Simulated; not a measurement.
⁴⁹Ti NMR of the central transition in TiCdO3

Cell: a Materials Project structure (computed, not necessarily an observed phase), taken as it stands.

Space group Pnma (No. 62); a = 5.4866, b = 7.7181, c = 5.3697 Å.

| site | Wyckoff | site symmetry | x | y | z |
| --- | --- | --- | --- | --- | --- |
| Ti | 4b | -1 | 0.5000 | 0.5000 | 0.0000 |
| Cd | 4c | .m. | 0.9610 | 0.7500 | 0.0086 |
| O9 | 8d | 1 | 0.2962 | 0.4533 | 0.7011 |
| O17 | 4c | .m. | 0.4720 | 0.2500 | 0.0894 |

One atom of each set is listed.

Method: Kohn–Sham DFT, PBE, plane waves and PAW, scalar-relativistic, 420 eV cutoff, Γ-centred 5×3×5 k-points, Fermi–Dirac smearing 0.02 eV.

⁴⁹Ti has I = 7/2 and Q = 247.0 mb (Pyykkö 2018); at 23.5 T its Larmor frequency is ν₀ = 56.5 MHz. Only the quadrupole interaction is simulated: positions count from each site's isotropic chemical shift, and J coupling is left out, as are shift anisotropy and dipolar coupling, which fast spinning averages.

**Question.** Simulate the second-order pattern (fast magic-angle spinning, Gaussian broadening 0.1 kHz) of site Ti (6 O at 1.98–1.99 Å).

**Answer.** The calculation gives C_Q = 4.23 MHz and η = 0.46, so ν_Q = 0.302 MHz and the centre of gravity lies at -15.3 ppm (-0.865 kHz).

```tsv
offset (kHz)	height
-2.195	0
-2.123	2
-2.051	7
-1.979	9
-1.907	9
-1.835	10
-1.763	10
-1.691	12
-1.619	21
-1.547	32
-1.475	36
-1.403	39
-1.331	44
-1.259	54
-1.187	84
-1.115	100
-1.043	82
-0.971	73
-0.899	71
-0.827	72
-0.755	76
-0.683	89
-0.611	100
-0.539	84
-0.467	69
-0.395	61
-0.323	55
-0.251	51
-0.179	47
-0.107	31
-0.035	6
0.037	0
```

The run behind this (20 atoms in its input) took 45 s (wall time) on one thread of Arm Neoverse V1. The command was `dft run input.yaml --threads 1 --pin off --max-ram 2560MiB --backend cpu --events-out ev --progress --plain --runs-dir out`. The host was shared, so the time is rough. The program was a development build.
